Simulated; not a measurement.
# Computed properties of MoPb2O5 (C2/m)

All numbers come from an electronic-structure code. Calculated for a static, non-magnetic cell.

The cell is a 16-atom cell of MoPb2O5 (C2/m) from a materials database; cell and atoms were relaxed with r2SCAN. It is monoclinic, C2/m (No. 12); a = 14.259 Å, b = 5.817 Å, c = 7.357 Å, β = 113.5° in the conventional setting, 17.48 Å³ an atom. Around Mo lie 4 O at 1.76–1.79 Å; around Pb lie 5 O at 2.31–2.62 Å; around Pb lie 3 O at 2.31–2.46 Å; around O lie 4 Pb at 2.31 Å; around O lie 1 Mo at 1.77 Å and 1 Pb at 2.57 Å; around O lie 1 Mo at 1.76 Å and 1 Pb at 2.62 Å; around O lie 1 Mo at 1.79 Å and 1 Pb at 2.46 Å.

```cif
data_structure
_symmetry_space_group_name_H-M 'C2/m'
_symmetry_Int_Tables_number 12
_cell_length_a 14.2589
_cell_length_b 5.8169
_cell_length_c 7.3571
_cell_angle_alpha 90.000
_cell_angle_beta 113.535
_cell_angle_gamma 90.000
_cell_volume 559.45
loop_
_atom_site_label
_atom_site_type_symbol
_atom_site_symmetry_multiplicity
_atom_site_Wyckoff_symbol
_atom_site_fract_x
_atom_site_fract_y
_atom_site_fract_z
_atom_site_occupancy
Mo1 Mo 4 i 0.33123 0.50000 0.33942 1
Pb1 Pb 4 i 0.01223 0.50000 0.25452 1
Pb2 Pb 4 i 0.13598 0.00000 0.11328 1
O1 O 4 g 0.00000 0.25297 0.00000 1
O2 O 4 i 0.20085 0.50000 0.30307 1
O3 O 8 j 0.14491 0.24226 0.77959 1
O4 O 4 i 0.41027 0.50000 0.59904 1
```

On this one geometry the levels give:
```json
{"level": "PBE", "k mesh": "6×6×4", "gap (eV)": "2.80", "kind": "indirect", "edges": "Γ–C (0.80) → M₂", "least direct gap (eV)": "3.00"}
{"level": "PBE+SOC", "k mesh": "6×6×4", "gap (eV)": "2.75", "kind": "indirect", "edges": "(0.229, -0.240, 0) → M₂", "least direct gap (eV)": "2.94"}
{"level": "r2SCAN", "k mesh": "6×6×4", "gap (eV)": "3.11", "kind": "indirect", "edges": "(0.229, -0.240, 0) → M₂", "least direct gap (eV)": "3.33"}
{"level": "HSE06", "k mesh": "4×4×2", "gap (eV)": "3.78", "kind": "indirect", "edges": "(0.229, -0.240, 0) → M₂", "least direct gap (eV)": "4.07"}
{"level": "PBE0", "k mesh": "4×4×2", "gap (eV)": "4.49", "kind": "indirect", "edges": "(0.229, -0.240, 0) → M₂", "least direct gap (eV)": "4.80"}
```
PBE: smearing of 0.02 eV; the others have fixed occupations.
Wave cutoffs: 420 eV, 500 eV (r2SCAN).
Points off the special ones are mesh points or PBE's searched band edges, reused at the other levels.

With HSE06 the valence top lies at k = (0.229, -0.240, 0) and the conduction bottom at M₂, 3.78 eV higher; the smallest vertical gap, at M₂, is 4.07 eV. Spin-orbit coupling changes the PBE gap by -0.06 eV, to 2.75 eV.

r2SCAN covers 31 % of the step from PBE to HSE06. For gaps to 0.1 eV, spin-orbit coupling (up to 0.06 eV here) is at the margin. Among these functionals the gap stays indirect.

r2SCAN (ground state on 4×4×4): The clamped-ion dielectric constant comes out as a tensor with principal values 4.21, 4.25, 4.71. Born charges, averaged over directions: Mo +4.12, Pb +3.09 to +3.41, O -2.69 to -1.90 e. The program notes that the ground state's band table doesn't vouch for all the bands that the response reads.

Only the levels marked +SOC include spin-orbit coupling.

Coordinates of k points refer to the reciprocal vectors of the primitive cell of the runs.

The meshes of the hybrids are coarse, so their gaps aren't converged to the digits shown.

Timing: 8 timed runs behind this (inputs of 16 atoms) took 21 s to 5.3 min of wall time each (median 59 s), on one NVIDIA H100 GPU, with 2 threads of AMD EPYC 7R13 (Zen 3). Of these: PBE band structure, 21 s; r2SCAN relaxation, 39 s; PBE relaxation, 46 s; r2SCAN single point, 72 s; HSE06 single point, 3.6 min; PBE0 single point, 4.1 min. The times give a sense of scale, and aren't a controlled comparison. The hosts were shared with other jobs. The program was a development build.
